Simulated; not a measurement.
Mg₂B₂O₅ (space group P-1) relaxed with several functionals (plane waves to 420 eV, scalar-relativistic PAW, no spin-orbit coupling, symmetry kept). The database cell has 9.57 Å³/atom; its temperature or method isn't stated, so the comparison with it is no error of the functional. No moments.

```csv
functional,conventional cell,V (Å³/atom),against the database cell (%),gap on mesh (eV),largest moment (μB)
PBE,"a = 3.164 Å, b = 6.215 Å, c = 9.314 Å, α = 104.66°, β = 90.75°, γ = 91.84°",9.83,2.8,5.10,0.00
PBEsol,"a = 3.115 Å, b = 6.170 Å, c = 9.234 Å, α = 104.53°, β = 90.16°, γ = 92.14°",9.54,-0.3,5.14,0.00
PBE+D3(BJ),"a = 3.124 Å, b = 6.179 Å, c = 9.248 Å, α = 104.47°, β = 90.25°, γ = 92.17°",9.59,0.3,5.27,0.00
```

Cost: 3 runs of about 32 core-minutes in all, on Arm Neoverse V1 (shared hosts).